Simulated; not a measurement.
Ta$_{3}$Ru: symmetry broken, then relaxed

Method: DFT LDA, scalar-relativistic, plane waves, PAW. The runs took a 420 eV cutoff, a Γ-centred 8×8×6 mesh and Gaussian smearing (0.15 eV). Spin–orbit coupling is left out, which can shift energies with elements as heavy as these. No spin polarisation. Energies are free energies at this smearing, counted from the undisturbed cell; pressure is positive in compression.

Reference structure (relaxed at this level; it needn't be the usual structure):

```xyz
8
Lattice="0.0000 -3.1721 -3.1721 0.0000 3.1721 -3.1721 6.3442 0.0000 0.0000" Properties=species:S:1:pos:R:3 pbc="T T T"
Ta    4.7582    1.5861   -1.5861
Ta    1.5861   -1.5861   -1.5861
Ta    1.5861    1.5861   -1.5861
Ta    4.7582   -1.5861   -1.5861
Ta    0.0000    0.0000   -3.1721
Ta    3.1721    0.0000    0.0000
Ru    3.1721    0.0000   -3.1721
Ru    0.0000    0.0000    0.0000
```

The atoms are displaced (Å, in the unstrained cell):

```csv
atom,ux,uy,uz
Ta1,0.074,0.428,0.026
Ta2,-0.074,-0.428,-0.026
Ta3,-0.256,0.244,0.272
Ta4,0.256,-0.244,-0.272
Ta5,0.445,0.130,0.403
Ta6,-0.445,-0.130,-0.403
Ru7,-0.161,0.242,-0.037
Ru8,0.161,-0.242,0.037
```

Cell and atoms are then relaxed.

Does the relaxation return to the undisturbed structure?

Yes (up to a choice of domain or origin): same space group and volume, and an energy 0.0 meV/atom from it. The disturbance itself cost 1025.2 meV/atom. The final space group reads Fm-3m (tolerance 0.05 Å) and the volume changes by 0.04 %.

Final structure:

```
CELL_PARAMETERS angstrom
-0.00003 -3.17321 -3.17324
-0.00004 3.17315 -3.17319
6.34220 -0.00001 0.00006
ATOMIC_POSITIONS crystal
Ta 0.00000 0.50000 0.75000
Ta 0.50000 0.00000 0.25000
Ta 0.00000 0.50000 0.25000
Ta 0.50000 0.00000 0.75000
Ta 0.50000 0.50000 0.00000
Ta 0.00000 0.00000 0.50000
Ru 0.50000 0.50000 0.50000
Ru 0.00000 0.00000 0.00000
```

The relaxation, step by step (energy from the first step; small jumps at an unchanged geometry come where the plane waves are selected anew for the new cell):

| step | ΔE (meV/atom) | largest force component (eV/Å) | pressure (GPa) |
| --- | --- | --- | --- |
| 1 | 0.0 | 5.129 | 28.01 |
| 2 | -467.8 | 3.094 | -0.78 |
| 3 | -701.5 | 1.648 | 0.07 |
| 4 | -852.3 | 2.044 | 1.17 |
| 5 | -1006.2 | 0.472 | 0.43 |
| 6 | -1024.2 | 0.009 | 0.19 |
| 7 | -1025.2 | 0.004 | 0.01 |
| 8 | -1025.2 | 0.000 | 0.00 |
| 9 | -1025.2 | 0.000 | -0.01 |

Cost: 3 runs of about 29 core-minutes in all, on Arm Neoverse V2 (shared hosts).